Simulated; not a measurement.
MoS2: the effect of functional

The system is MoS2.

```
Mo S
1.0
     1.54775    0.89359    6.02445
    -1.54775    0.89359    6.02445
     0.00000   -1.78718    6.02445
Mo S
1 2
Direct
  0.00000 0.00000 0.00000
  0.41700 0.41700 0.41700
  0.25000 0.25000 0.25000
```

Measurements of this composition are mostly on another form, of space group No. 194.

The cell isn't the ideal one: volume scaled by 0.94.

Alike in all runs:

```yaml
Program: an electronic-structure code
Task: single point
Potentials_or_basis: all-electron LAPW, scalar-relativistic
Cutoff: 257 eV (chosen from the basis error)
Basis_error_allowed: 0.002 eV/atom
k_mesh: 10 × 10 × 10
Occupations: fermi-dirac, width 0.05 eV
Spin: no spin polarisation
```

```csv
functional,gap on the mesh (eV),pressure (GPa),largest force (eV/Å)
LDA,0.82,8.4,1.23
PBEsol,0.85,11.4,1.42
r2SCAN,?,?,?
```

**Question.** What does the run with functional r2SCAN give?

**Answer.** gap on the mesh 1.01 eV; pressure 16.1 GPa; largest force 1.54 eV/Å.

Caveats: forces of over 1 eV/Å show positions far from the minimum, so gaps and moduli don't describe the material at rest.

A k mesh can miss the band edges.

Wall time of the runs with 3 atoms in the input: LDA single point, 48 s; PBEsol single point, 48 s; r2SCAN single point, 50 s. They ran on 2 threads of Arm Neoverse V1. This isn't a like-for-like benchmark. The hosts were shared with other jobs. The program was a development build.
